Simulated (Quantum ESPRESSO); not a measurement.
Zr: equation of state with LDA

Crystal: Zr.

```xyz
1
Lattice="-1.8100 1.8100 1.8100 1.8100 -1.8100 1.8100 1.8100 1.8100 -1.8100" Properties=species:S:1:pos:R:3 pbc="T T T"
Zr    0.0000    0.0000    0.0000
```

This isn't the form of Zr at room conditions, which is hcp.

| Property | Result |
| --- | --- |
| Program | Quantum ESPRESSO 7.5 |
| Task | equation of state |
| Functional | LDA |
| Potentials or basis | PseudoDojo 0.4.1 SR LDA standard |
| Cutoff | 952 eV |
| Density cutoff | 3810 eV |
| k mesh | 10 × 10 × 10 |
| Occupations | fermi-dirac, width 0.05 eV |
| Spin | no spin polarisation |
| Form of the LDA correlation | PW92 |
| Mixing beta | 0.5 |
| Most SCF iterations | 120 |
| SCF threshold | 2e-10 Ry |

| Item | Value |
| --- | --- |
| Equilibrium volume | 21.02 Å³/atom (rough: see the caveat) |
| Bulk modulus | 99 GPa (rough) |

Energy against volume, from the lowest point:
```csv
volume (Å³/atom),energy (meV/atom)
22.296,0.00
22.770,18.05
23.245,40.75
23.719,67.60
24.193,98.19
24.668,132.19
25.142,169.33
```

All runs of the series together: 62 s on 1 thread of Arm Neoverse V1, with other jobs on the host.

Caveat: the minimum lies near or beyond the end of the volumes run.
